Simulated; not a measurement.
# PtS (P4_2/mmc): band structure with PBE0

Aim: the band structure of PtS with PBE0.

Program: an electronic-structure code. These are calculated values, not measurements. Logs are shortened: lines on timing, memory, paths and dates and some standing lists are left out, and cuts for length are marked.

### Step 1. Starting point

The structure is tetragonal, space group P4_2/mmc (No. 131). The conventional cell has a = 3.494 Å, b = 3.494 Å, c = 6.116 Å, α = 90.00°, β = 90.00°, γ = 90.00°. Around Pt (site symmetry mmm) lie 4 S at 2.32 Å. Around S (site symmetry -4m2) lie 4 Pt at 2.32 Å.

The cell comes from a database or a generator and needn't be the stable form of this composition.

### Step 2. Band structure, PBE0

input reads:

```
crystal:
  lattice:
    - [3.49446173, 0.0, 0.0]
    - [0.0, 3.49446173, 0.0]
    - [0.0, 0.0, 6.11629389]
  atoms:
    - { symbol: Pt, position: [0.0, 0.5, 0.0] }
    - { symbol: Pt, position: [0.5, 0.0, 0.5] }
    - { symbol: S, position: [0.0, 0.0, 0.25] }
    - { symbol: S, position: [0.0, 0.0, 0.75] }
hamiltonian:
  xc: pbe0
  pseudopotentials: { kind: paw }
kpoints:
  mp_grid: { grid: [6, 6, 4] }
  band_path:
    path:
      - [[0.0, 0.0, 0.0], [0.0, 0.5, 0.0], [0.5, 0.5, 0.0], [0.0, 0.0, 0.0], [0.0, 0.0, 0.5], [0.0, 0.5, 0.5], [0.5, 0.5, 0.5], [0.0, 0.0, 0.5]]
      - [[0.0, 0.5, 0.0], [0.0, 0.5, 0.5]]
      - [[0.5, 0.5, 0.0], [0.5, 0.5, 0.5]]
    npoints: 4
scf:
  occupations: { method: fermi_dirac, width: 0.05 }
  n_extra_bands: 10
output:
  forces: true
  stress: true
  eigenvalues: true
  fatbands: false
```

Potentials or basis: built-in PAW.

What it wrote:

```text
Warning: output.stress: scf.convergence.dr2_threshold = 1e-7 eV (the SCF's general default) is looser than the 4e-10 eV advised for a printed stress (1e-10 eV for each atom of the cell: 4). What an SCF threshold leaves in a stress goes as its square root, and in the free energy as the threshold itself, and one threshold admits the most on a small cell: of the crystals measured, under no hybrid functional and no lock of the moments, on runs that ended without the residual-converged pass, on stresses that held no estimate of that error, the worst erred by over 100 MPa in a component at 1e-7 eV an atom and by under 5 at 1e-10. Set scf.convergence.dr2_threshold to 4e-10 eV or tighter. The threshold is an SCF's pass mark: one that does not reach it within its budget of iterations ends unconverged, or closes short of it on a stop that the run arms, and scf.convergence.dr2_threshold's page says what that costs each kind of run
Warning: output.stress: scf.exx.energy_threshold = 1e-6 eV is looser than the 4e-8 eV advised for a stress under a hybrid functional (1e-8 eV for each atom of the cell: 4). Every SCF of the exchange loop can meet its threshold on dr2 while the loop round them stops early: no threshold on dr2 bounds what that leaves in the stress. Set scf.exx.energy_threshold to 4e-8 eV or tighter. The threshold is the loop's pass mark: a loop that does not reach it within its budget of cycles ends unconverged, and scf.exx.energy_threshold's page has the law
scf.n_extra_bands = 10 over 24 filled bands (N_el = 48.0): the run solves 34 bands
GPUs: using 1 of 1 available (devices: 1).
Engine: dft, x86_64-unknown-linux-gnu
Pseudopotentials: kind: paw
Pseudopotential: Pt, paw, valence charge 18, recommended cutoff 420 eV (normal), Pt.paw
Pseudopotential: S, paw, valence charge 6, recommended cutoff 420 eV (normal), S.paw
Functional definition: PBE0
  parameter a = 0.25
  parameter kappa = 0.804
  parameter beta = 0.06672455060314922
  exchange = (1 - a)*pbe_x(kappa = kappa, mu = beta*pi^2/3) + a*exact_x
  correlation = pbe_c(beta = beta)
device memory: the entry about to start is reckoned to put 1.0 GiB on a device that reports 42.8 GiB free (of which the cap on the GPU budget leaves the run 18.0 GiB)
GPU FFT provider: cuFFT
GPU libraries: cuBLAS 13.8.2, cuFFT 12.4.0, cuSOLVER 12.3.4
Crystal: 4 atoms, lattice volume = 74.688 Å³
Basis set: ecut = 420 eV, 1449 PW (Γ), exchange–correlation on 48×48×90 points (8 copies of the dense FFT grid, shifted against one another)
Bands: 34, of which v1, the nominal top of the filled ones, is band 24 counted from 1 (23 counted from 0)
Symmetry: 16 space group operations
Space group: P42/mmc (ITA 131), of the structure as read, at distance tolerance 4.2e-5 Å
k-points: 30 of 144
Non-local potential: Pt, projectors of the file, l = 0: 3, l = 1: 2, l = 2: 2, l = 3: 1
Non-local potential: S, projectors of the file, l = 0: 2, l = 1: 2, l = 2: 2
PAW form: soft (Blöchl's): semilocal exchange-correlation on the pseudo side does not see the compensation charge
PAW frozen core: Pt, regenerated for the run's functional, and the local potential with it (the file was generated under x = pbe(κ = 0.804, μ = 0.2195149727645171), c = pbe(β = 0.06672455060314922))
PAW frozen core: S, regenerated for the run's functional, and the local potential with it (the file was generated under x = pbe(κ = 0.804, μ = 0.2195149727645171), c = pbe(β = 0.06672455060314922))
PAW one-centre angular grid: Pt, 590 points (default); XC on 64 Gauss nodes
PAW one-centre angular grid: S, 110 points (default); XC on 64 Gauss nodes
Initial density: superposition of atomic densities (neutral atoms: chi_scale 0, normalization atom), corrected by the library's trained network
Initial wavefunctions: pseudopotential atomic-orbital guess
GPU buffer pool allocated for 25920 grid points (all kernels)
GPU transforms: local potential and band sums: pruned to the plane-wave sphere, on 24×24×45
[... 28 lines left out ...]
SCF 2 stopped early in 7 iterations: F = -26852.658033 eV  dr2 = 3.46e-5
hybrid outer 1: dexx = +5.694e-2 eV, tail = 1.64e-4 eV
GPU FFT provider: cuFFT
GPU libraries: cuBLAS 13.8.2, cuFFT 12.4.0, cuSOLVER 12.3.4
GPU buffer pool allocated for 25920 grid points (all kernels)
GPU transforms: local potential and band sums: pruned to the plane-wave sphere, on 24×24×45
Exchange kernel: α = 0.2500, full range, Wigner–Seitz truncation, v(0) = 16655.2780 eV·Å³, q-mesh 6×6×4, nearest image of the exchange supercell L = 20.97 Å, pair-density grid 18×18×30, without the augmentation charges, whose exchange is taken in its separable form by FFT convolution over the k-point mesh (sized by the pseudopotential files, 24×24×45 at the most), smooth part of the exact exchange by density-matrix convolution in up to 4.17 GiB of GPU memory as planned if the GPU has room (build and FFT work areas not counted)
Frozen-core exchange: fock
SCF iter   1: F=—  HF=-26852.658266 eV  |F-HF|=—  |Δ(HF+E_count)|=         —  Δρ=2.37e-4  dr2=1.76e-5  ethr=1.70e-6  ⟨swp⟩=3.8  Hψ=2328  notcnv=0
preconditioner: auto → none  [insulator: Δε(μ)=2.479 eV  Ē_g=13.908 eV  σ=0.050 eV  W_gap=1.00  n_scr=16 (ndim 8)  ℏωp=24.3 eV  f_vac=0.015  D(μ)=0.00/eV (n_scr^D=0)]
SCF iter   2: F=—  HF=-26852.658277 eV  |F-HF|=—  |Δ(HF+E_count)|=   1.11e-5  Δρ=7.66e-5  dr2=1.66e-6  ethr=2.71e-8  ⟨swp⟩=3.1  Hψ=1920  notcnv=0  defer=1
SCF iter   3: F=—  HF=-26852.658277 eV  |F-HF|=—  |Δ(HF+E_count)|=   2.35e-7  Δρ=2.17e-5  dr2=7.20e-8  ethr=3.25e-9  ⟨swp⟩=3.7  Hψ=2148  notcnv=0  defer=1
SCF iter   4: F=—  HF=-26852.658277 eV  |F-HF|=—  |Δ(HF+E_count)|=   1.53e-7  Δρ=1.02e-5  dr2=4.03e-8  ethr=1.19e-10  ⟨swp⟩=4.7  Hψ=2933  notcnv=0
SCF iter   5: F=-26852.658277 eV  HF=-26852.658277 eV  |F-HF|=1.14e-9  |Δ(HF+E_count)|=   5.07e-9  Δρ=4.57e-6  dr2=2.76e-9  ethr=8.19e-11  ⟨swp⟩=2.8  Hψ=1788  notcnv=0
SCF 3 converged in 5 iterations: F = -26852.658277 eV  dr2 = 2.76e-9
  Residual-converged pass: ⟨swp⟩=3.0  Hψ=2131  notcnv=0  max |occ|·‖R‖ = 2.4e-6 eV (tolerance 2.4e-6 eV)  dr2=2.74e-9  dr2_onsite=6.30e-10  max |Δocc| = 6.2e-21
hybrid outer 2: dexx = +1.653e-5 eV, tail = 1.37e-7 eV, Δε = 6.32e-3 eV (about 1.77e-4 eV left of the loop's levels)
GPU FFT provider: cuFFT
GPU libraries: cuBLAS 13.8.2, cuFFT 12.4.0, cuSOLVER 12.3.4
GPU buffer pool allocated for 25920 grid points (all kernels)
GPU transforms: local potential and band sums: pruned to the plane-wave sphere, on 24×24×45
Exchange kernel: α = 0.2500, full range, Wigner–Seitz truncation, v(0) = 16655.2780 eV·Å³, q-mesh 6×6×4, nearest image of the exchange supercell L = 20.97 Å, pair-density grid 18×18×30, without the augmentation charges, whose exchange is taken in its separable form by FFT convolution over the k-point mesh (sized by the pseudopotential files, 24×24×45 at the most), smooth part of the exact exchange by density-matrix convolution in up to 4.17 GiB of GPU memory as planned if the GPU has room (build and FFT work areas not counted)
Frozen-core exchange: fock
SCF iter   1: F=—  HF=-26852.658274 eV  |F-HF|=—  |Δ(HF+E_count)|=         —  Δρ=1.10e-5  dr2=1.50e-8  ethr=1.43e-9  ⟨swp⟩=5.0  Hψ=2535  notcnv=0
preconditioner: auto → none  [insulator: Δε(μ)=2.482 eV  Ē_g=13.909 eV  σ=0.050 eV  W_gap=1.00  n_scr=16 (ndim 8)  ℏωp=24.3 eV  f_vac=0.015  D(μ)=0.00/eV (n_scr^D=0)]
SCF iter   2: F=-26852.658274 eV  HF=-26852.658274 eV  |F-HF|=3.86e-10  |Δ(HF+E_count)|=   2.91e-9  Δρ=3.88e-6  dr2=4.04e-9  ethr=2.63e-11  ⟨swp⟩=2.8  Hψ=1793  notcnv=0
SCF 4 converged in 2 iterations: F = -26852.658274 eV  dr2 = 4.04e-9
  Residual-converged pass: ⟨swp⟩=3.0  Hψ=2018  notcnv=0  max |occ|·‖R‖ = 2.4e-6 eV (tolerance 2.4e-6 eV)  dr2=4.03e-9  dr2_onsite=1.94e-10  max |Δocc| = 4.8e-22
hybrid outer 3: dexx = +5.141e-9 eV, tail = 8.58e-9 eV, Δε = 2.21e-4 eV (about 4.87e-5 eV left of the loop's levels), ΔF = 1.94e-16 eV/Å (tail 7.01e-17)
device memory: the entry about to start is reckoned to put 0.6 GiB on a device that reports 36.3 GiB free (of which the cap on the GPU budget leaves the run 18.0 GiB)
NSCF: frozen V_eff on 39 k-points, pencils in batches of 32, up to order 152
hybrid SCF converged: 3 outer / 14 inner (+5 warm-up), last move |dexx| = 5.14e-9 eV, tail = 8.58e-9 eV
Stability not checked: this state was not tested for a lower state beside it, because the functional holds exact exchange (a hybrid, or Hartree-Fock), whose exchange loop this test does not read (fock_operator; see scf.lower_state_search)
Free energy (F): -26852.658274 eV
Frozen-core exchange: fock
Harris-Foulkes:  -26852.658274 eV  (|F-HF|=3.86e-10)
Internal energy: -26852.658274 eV  (E = F + TS)
E sigma→0 (E₀):  -26852.658274 eV
Fermi energy:    12.328404 eV
--- Per-component energies (eV) ---
  E_band       = -701.706241
  E_kinetic    = 1494.635530
  E_local      = -4868.896304  (includes V_loc(G=0)·N_el)
  E_nonlocal   = 458.187328
  E_hartree    = 1853.380288
  E_xc         = -553.743665
  E_vxc        = -602.850835  (∫ρ·V_xc dr)
  E_exx        = -170.928973  (= α·E_x^exact, valence–valence)
  E_paw        = -20103.475071  (= ΣΔE_a)
  E_vpaw       = -547.685180  (= ΣTr[D̂ρ^β])
  E_aug_tail   = 0.000384  (compensation charges beyond the density's cutoff)
  E_ewald      = -4957.556901
  E_core_change = -4.260891  (= ΣΔE_core)
  E_smearing   = -0.000000  (= −TS)
  E_closure    = 0.000002  (closes the sum)
  Σ components = -26852.658274   (vs F -26852.658274, Δ=3.64e-12)
--- Forces (eV/Å), atoms counted from 1 ---
  atom   1  Pt     0.00000000     0.00000000     0.00000000
  atom   2  Pt    -0.00000000     0.00000000     0.00000000
  atom   3  S     -0.00000000     0.00000000     0.00000000
  atom   4  S     -0.00000000     0.00000000     0.00000000
  max |Σ_I F_I| component: 6.94e-18 eV/Å
--- Stress (GPa, compression-positive) ---
       -0.055229       0.000000       0.000000
        0.000000      -0.055229       0.000000
        0.000000       0.000000      -2.090486
  P = ⅓ Tr σ = -0.7336 GPa (-7.336 kbar)
--- Band table (eV; the first three rows and the last of 30) ---
  k-point 0: bands = ["-90.9532", "-90.9530", "-44.2154", "-44.2154", "-44.1274", "-44.1221", "-43.3831", "-43.3831", "-5.5710", "-3.2124", "1.6903", "4.5723", "4.5723", "6.3470", "7.3419", "7.8063", "8.4058", "8.4058", "8.6231", "8.6374", "8.6374", "8.9323", "9.0291", "9.9122", "16.5253", "16.5253", "16.7811", "18.2426", "20.1676", "20.3811", "20.8145", "20.8145", "23.4222", "24.1543"]
  k-point 1: bands = ["-90.9532", "-90.9531", "-44.2155", "-44.2155", "-44.1264", "-44.1227", "-43.3831", "-43.3831", "-5.3324", "-3.7449", "2.5563", "4.6208", "4.6208", "5.8745", "7.4759", "7.5184", "7.5184", "7.7106", "8.6689", "8.8738", "8.8875", "9.3814", "9.8871", "9.8871", "15.4780", "15.4780", "17.6013", "18.5795", "20.0203", "20.1335", "22.0739", "22.0739", "23.5082", "24.1648"]
  k-point 2: bands = ["-90.9531", "-90.9531", "-44.2157", "-44.2157", "-44.1245", "-44.1245", "-43.3829", "-43.3829", "-4.6595", "-4.6595", "4.3383", "4.3383", "4.6743", "4.6743", "7.1391", "7.1391", "7.6819", "7.6819", "8.7790", "8.7790", "8.7990", "8.7990", "10.8129", "10.8129", "14.4259", "14.4259", "18.8010", "18.8010", "19.7280", "19.7280", "23.7161", "23.7161", "23.8381", "23.8381"]
  k-point 29: bands = ["-90.9527", "-90.9527", "-44.2358", "-44.2358", "-44.1203", "-44.1203", "-43.3981", "-43.3981", "-3.6034", "-3.6034", "4.2966", "4.2966", "5.0542", "5.0542", "5.1899", "5.1899", "7.8320", "7.8320", "8.3133", "8.3133", "9.9633", "9.9633", "10.7937", "10.7937", "14.8132", "14.8132", "16.1527", "16.1527", "19.2981", "19.2981", "21.9339", "21.9339", "25.1131", "25.1131"]
```

Wall time 77 s (1 × NVIDIA H100 80GB HBM3 with 2 threads of AMD EPYC 7R13 (Zen 3), shared host); peak memory 2.8 GiB.

What came out:

```yaml
Free_energy: -26852.6583 eV
Pressure: -0.7 GPa
Band_gap_on_the_k_mesh: 2.48 eV, direct
Band_gap_along_the_path: 2.33 eV, indirect (least direct gap 2.48 eV)
```

Stress tensor (GPa, compression positive):
```
-0.06  0.00  0.00
 0.00 -0.06  0.00
 0.00  0.00 -2.09
```

Levels at the corners of the path, in eV from the valence-band top:
| point | band 20 | band 21 | band 22 | band 23 | band 24 | band 25 | band 26 | band 27 | band 28 | band 29 |
| --- | --- | --- | --- | --- | --- | --- | --- | --- | --- | --- |
| Γ | -2.42 | -2.42 | -2.12 | -2.03 | -1.14 | 5.47 | 5.47 | 5.72 | 7.19 | 9.11 |
| X | -2.60 | -2.47 | -1.02 | -0.52 | -0.20 | 3.10 | 4.67 | 4.92 | 7.13 | 9.54 |
| M | -2.71 | -2.71 | -2.25 | 0.00 | 0.00 | 2.48 | 2.92 | 6.56 | 7.92 | 8.01 |
| Γ | -2.42 | -2.42 | -2.12 | -2.03 | -1.14 | 5.47 | 5.47 | 5.72 | 7.19 | 9.11 |
| Z | -2.28 | -2.26 | -2.26 | -0.24 | -0.24 | 3.37 | 3.37 | 7.74 | 7.74 | 8.67 |
| R | -2.68 | -2.22 | -2.01 | -1.88 | -0.58 | 4.18 | 5.50 | 5.63 | 7.84 | 8.09 |
| A | -2.74 | -1.09 | -1.09 | -0.26 | -0.26 | 3.76 | 3.76 | 5.10 | 5.10 | 8.24 |
| Z | -2.28 | -2.26 | -2.26 | -0.24 | -0.24 | 3.37 | 3.37 | 7.74 | 7.74 | 8.67 |
| X | -2.60 | -2.47 | -1.02 | -0.52 | -0.20 | 3.10 | 4.67 | 4.92 | 7.13 | 9.54 |
| R | -2.68 | -2.22 | -2.01 | -1.88 | -0.58 | 4.18 | 5.50 | 5.63 | 7.84 | 8.09 |
| M | -2.71 | -2.71 | -2.25 | 0.00 | 0.00 | 2.48 | 2.92 | 6.56 | 7.92 | 8.01 |
| A | -2.74 | -1.09 | -1.09 | -0.26 | -0.26 | 3.76 | 3.76 | 5.10 | 5.10 | 8.24 |

Caveat: the k mesh misses the band edges, so the gap on the mesh is wider than the one along the path; spin-orbit coupling is left out, which moves the levels of the heavy elements; the PAW data sets come from PBE, with cores solved anew for the run's functional, which leaves a small shift of forces and pressure; the thresholds are loose for stress.
